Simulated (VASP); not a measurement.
# LuH2: equation of state with PBE

Crystal: LuH2.

```
CELL_PARAMETERS angstrom
0.00000 2.51650 2.51650
2.51650 0.00000 2.51650
2.51650 2.51650 0.00000
ATOMIC_POSITIONS crystal
Lu 0.00000 0.00000 0.00000
H 0.75000 0.75000 0.75000
H 0.25000 0.25000 0.25000
```

| Quantity | Value |
| --- | --- |
| Program | VASP 6.6.1 |
| Task | equation of state |
| Functional | PBE |
| Potentials or basis | VASP PAW PBE potentials, release 64 (Lu, H) |
| Cutoff | 520 eV |
| k mesh | 9 × 9 × 9 |
| Occupations | fermi-dirac, width 0.05 eV |
| Spin | no spin polarisation |

```
Equilibrium volume                      : 10.60 Å³/atom
Bulk modulus                            : 91 GPa
Pressure derivative of the bulk modulus : 3.8
```

Energy against volume, from the lowest point:
```csv
volume (Å³/atom),energy (meV/atom)
9.987,10.98
10.199,4.51
10.412,0.94
10.624,0.00
10.837,1.47
11.049,5.10
11.262,10.71
```

All runs of the series together: 2.3 min on 1 thread of Intel(R) Xeon(R) Platinum 8559C (Emerald Rapids) (shared host).

The run has no spin-orbit coupling, so splittings on Lu are missing.
